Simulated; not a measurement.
Starting structure, SiH4 put at a hollow Cu-Cu-Cu site (Cu, Fm-3m (No. 225), (1 1 1) face):

```xyz
21
Lattice="5.0394 0.0000 0.0000 -2.5197 4.3642 0.0000 0.0000 0.0000 27.1581" Properties=species:S:1:pos:R:3 pbc="T T T"
Cu    1.2598    0.7274    8.5000
Cu    0.0000    2.9095    8.5000
Cu    3.7795    0.7274    8.5000
Cu    2.5197    2.9095    8.5000
Cu    2.5197    1.4547   10.5573
Cu    1.2598    3.6369   10.5573
Cu    0.0000    1.4547   10.5573
Cu   -1.2598    3.6369   10.5573
Cu   -1.2598    2.1821   12.6025
Cu    0.0000    0.0000   12.6025
Cu    1.2598    2.1821   12.6025
Cu    2.5197    0.0000   12.6025
Cu    0.0000    2.9095   14.6654
Cu    1.2598    0.7274   14.6654
Cu    2.5197    2.9095   14.6654
Cu    3.7795    0.7274   14.6654
H     0.0000    1.4547   16.7454
Si    0.0000    1.4547   18.2254
H     0.3234    0.1021   18.7316
H     1.0097    2.4111   18.7316
H    -1.3331    1.8510   18.7316
```

Level of theory: DFT PBE+D3(BJ), scalar-relativistic, plane waves, PAW. Settings: cutoff 420 eV, Γ-centred mesh 6×6×1 on the computed 21-atom cell, Gaussian smearing of 0.10 eV; no spin polarisation. The cell repeats along c with a dipole correction in the vacuum.

Atoms 1, 2, 3, 4, 5, 6, 7, 8 (counted from 1) are held. The cell is fixed. Force threshold 0.03 eV/Å.

Task: Where does it end?

Result: The energy falls by 0.024 eV in 12 steps, to:

```xyz
21
Lattice="5.0394 0.0000 0.0000 -2.5197 4.3642 0.0000 0.0000 0.0000 27.1581" Properties=species:S:1:pos:R:3 pbc="T T T"
Cu    1.2598    0.7274    8.5000
Cu    0.0000    2.9095    8.5000
Cu    3.7795    0.7274    8.5000
Cu    2.5197    2.9095    8.5000
Cu    2.5197    1.4547   10.5573
Cu    1.2598    3.6369   10.5573
Cu    0.0000    1.4547   10.5573
Cu   -1.2598    3.6369   10.5573
Cu   -1.2575    2.1808   12.5993
Cu    0.0000    0.0027   12.5993
Cu    1.2576    2.1807   12.5993
Cu    2.5197    0.0000   12.5993
Cu    0.0003    2.9138   14.6580
Cu    1.2635    0.7250   14.6580
Cu    2.5197    2.9095   14.6468
Cu    3.7756    0.7254   14.6580
H     0.0000    1.4547   16.6784
Si    0.0000    1.4547   18.1907
H     0.7172    0.2372   18.6734
H     0.6958    2.6846   18.6734
H    -1.4130    1.4424   18.6734
```

The end is the local minimum or symmetric point that this start leads to. The slab is only 6.2 Å thick, so the energy isn't converged with thickness.

Wall times: PBE+D3(BJ) cell relaxation, 3.8 s on 8 threads; PBE+D3(BJ) relaxation (2 runs, 16 to 21 atoms), 54 s to 5.3 min each on 4 threads. They ran on Intel Xeon Platinum 8259CL (Skylake/Cascade Lake) or Intel Xeon Platinum 8488C (Sapphire Rapids), where recorded. Launch command of the longest: `dft run input.yaml --threads 4 --pin off --max-ram 12288MiB --backend cpu --events-out ev --progress --plain --runs-dir out`. Each time covers all that its run computed. Some hosts were shared, so the times are rough. The program was a development build.
